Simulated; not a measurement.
**InTe: a single-point run**

Aim: a sound single-point run of InTe. The structure is shown as the input types it.

Computed with an electronic-structure code (Kohn-Sham DFT, with the functional, basis and potentials that each input names, unless a step's input says otherwise).

### 1 The system as given

Symmetry: Pm-3m, No. 221, cubic system. Conventional cell: a = 3.640 Å, b = 3.640 Å, c = 3.640 Å, α = 90.00°, β = 90.00°, γ = 90.00°. Around In (site symmetry m-3m) lie 8 Te at 3.15 Å. Te (site symmetry m-3m) has 8 In at 3.15 Å as nearest neighbours.

As a file:

```cif
data_structure
_symmetry_space_group_name_H-M 'Pm-3m'
_symmetry_Int_Tables_number 221
_cell_length_a 3.6398
_cell_length_b 3.6398
_cell_length_c 3.6398
_cell_angle_alpha 90.000
_cell_angle_beta 90.000
_cell_angle_gamma 90.000
_cell_volume 48.22
loop_
_atom_site_label
_atom_site_type_symbol
_atom_site_symmetry_multiplicity
_atom_site_Wyckoff_symbol
_atom_site_fract_x
_atom_site_fract_y
_atom_site_fract_z
_atom_site_occupancy
In1 In 1 a 0.00000 0.00000 0.00000 1
Te1 Te 1 b 0.50000 0.50000 0.50000 1
```

### 2 Input and run

input.yaml

```yaml
crystal:
  lattice:
    - [3.6398360638, 0.0, 0.0]
    - [0.0, 3.6398360638, 0.0]
    - [0.0, 0.0, 3.6398360638]
  atoms:
    - { symbol: In, position: [0.0, 0.0, 0.0] }
    - { symbol: Te, position: [0.5, 0.5, 0.5] }
kpoints:
  mp_grid: { grid: [10, 10, 10] }
scf:
  occupations: { method: fermi_dirac, width: 0.05 }
  max_iter: 50
hamiltonian:
  xc: pbe
  pseudopotentials: { kind: all_electron, lapw: { basis_error: 0.001 } }
  hubbard: { sites: [{ species: Te, l: p, u_eff: -5.0 }] }
output:
  forces: true
  stress: true
  eigenvalues: true
```

Started as:

```
> dft run input.yaml --threads 1 --pin off --max-ram 2048MiB --backend cpu --events-out ev --progress --plain --runs-dir out
```

Q: Will this input give a usable result? If not, why, and what should change?

The program finished normally. Convergence says nothing about whether the input makes sense.

The suspect setting: hamiltonian.hubbard.sites is [{species: Te, l: p, u_eff: -5.0}]. A U of this value distorts the shell's occupations and the levels near the Fermi energy.

Run again and compare: delete hamiltonian.hubbard.sites.

Run times: of two timed runs behind this (inputs of 2 atoms), the shorter took 15 s of wall time and the longer 19 s, on one thread of Arm Neoverse V1. The hosts were shared with other jobs. The program was a development build.
